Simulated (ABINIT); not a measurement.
## CaF2 (Fluorite) in ABINIT: the effect of functional

CaF2 (Fluorite):

```
CELL_PARAMETERS angstrom
0.00000 2.73100 2.73100
2.73100 0.00000 2.73100
2.73100 2.73100 0.00000
ATOMIC_POSITIONS crystal
Ca 0.00000 0.00000 0.00000
F 0.75000 0.75000 0.75000
F 0.25000 0.25000 0.25000
```

Alike in all runs:

- Program: ABINIT 10.8.3 (patched build)
- Task: band structure
- k mesh: 8 × 8 × 8
- Occupations: fermi-dirac, width 0.05 eV
- Spin: no spin polarisation

```csv
functional,potentials or basis,cutoff,gap on the mesh (eV),pressure (GPa)
PBE,JTH PAW PBE v2.0,626 eV,7.29,2.0
LDA,JTH PAW LDA v2.0,626 eV,6.91,-6.7
PBEsol,JTH PAW PBE v2.0,626 eV,?,?
r2SCAN,JTH PAW PBE v2.0,762 eV,7.95,-2.0
```

**Question.** What does the run with functional PBEsol give?

**Answer.** gap on the mesh 7.10 eV; pressure -2.1 GPa.

Caveats: the PAW data sets were made with another functional, which shifts forces and pressure a little (some runs).

Wall times with 3 atoms in the input: LDA band structure, 44 s; PBE band structure, 48 s; PBEsol band structure, 51 s; r2SCAN band structure, 3.7 min. They ran on one thread of Arm Neoverse V2. This isn't a like-for-like benchmark. The hosts were shared with other jobs, which can slow a run.
